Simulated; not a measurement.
## Bands of AgBiSe$_{2}$

```
Ag Bi Se
1.0
     2.08232    1.20223    6.59751
    -2.08232    1.20223    6.59751
     0.00000   -2.40445    6.59751
Ag Bi Se
1 1 2
Cartesian
  0.0000 0.0000 0.0000
  0.0000 0.0000 9.8963
  0.0000 0.0000 14.6465
  0.0000 0.0000 5.1461
```

Atoms are numbered in the order listed.

The cell is COD entry 9011022, as deposited and not checked against the literature; nothing was relaxed.

Spin–orbit coupling is left out, though it moves levels of the heavy atoms by tenths of an eV or more.

Level of theory: DFT, PBE, all-electron LAPW, scalar-relativistic.

Settings: a Γ-centred 7×7×7 k mesh, Fermi–Dirac smearing of 0.02 eV, basis error target 1 meV/atom, no spin polarisation.

Points in fractions of the reciprocal vectors of this cell: Γ (0, 0, 0), T (0.5, 0.5, 0.5), H2 (0.811, 0.189, 0.5), H0 (0.5, -0.189, 0.189), L (0.5, 0, 0), S0 (0.344, -0.344, 0), S2 (0.656, 0, 0.344), F (0.5, 0, 0.5). The path joins them by straight lines in the order Γ–T–H2–H0–L–Γ–S0–S2–F; legs that retrace an earlier one aren't tabulated. Energies are in eV from the top of the valence band.

Problem. List the levels at S2 between -20 and 7.5 eV.

Solution. -12.66, -12.63, -10.95, -5.09, -5.04, -4.68, -4.13, -4.04, -3.57, -3.55, -2.84, -2.63, -1.89, -0.91, 1.37, 1.81, 3.27, 4.94, 6.66, 6.71, 7.40.

Problem. List the levels at H2 between -20 and 7.5 eV.

Solution. -12.66, -12.64, -10.94, -5.24, -4.84, -4.78, -4.11, -3.98, -3.54, -3.47, -3.04, -2.26, -2.10, -0.92, 0.76, 2.41, 3.23, 4.98, 6.34, 7.17, 7.18.

Problem. List the levels at S0 between -20 and 7.5 eV.

Solution. -12.66, -12.63, -10.95, -5.09, -5.04, -4.68, -4.13, -4.04, -3.57, -3.55, -2.84, -2.63, -1.89, -0.91, 1.37, 1.81, 3.27, 4.94, 6.66, 6.71, 7.40.

Problem. What is the band gap?

Solution. 0.14 eV, indirect from the line Γ–S0 (0.344, -0.344, 0) to T (0.5, 0.5, 0.5) (so small a gap may close at points that the mesh and path miss).

Kohn–Sham gaps of semilocal functionals usually fall short of measured ones.

Cost: the run behind this (4 atoms in its input) needed 3.3 min on one thread (processor not recorded). Command: `dft run input.yaml --threads 1 --pin off --max-ram 3072MiB --backend cpu --events-out ev --progress --plain --runs-dir out`. The program was a development build.
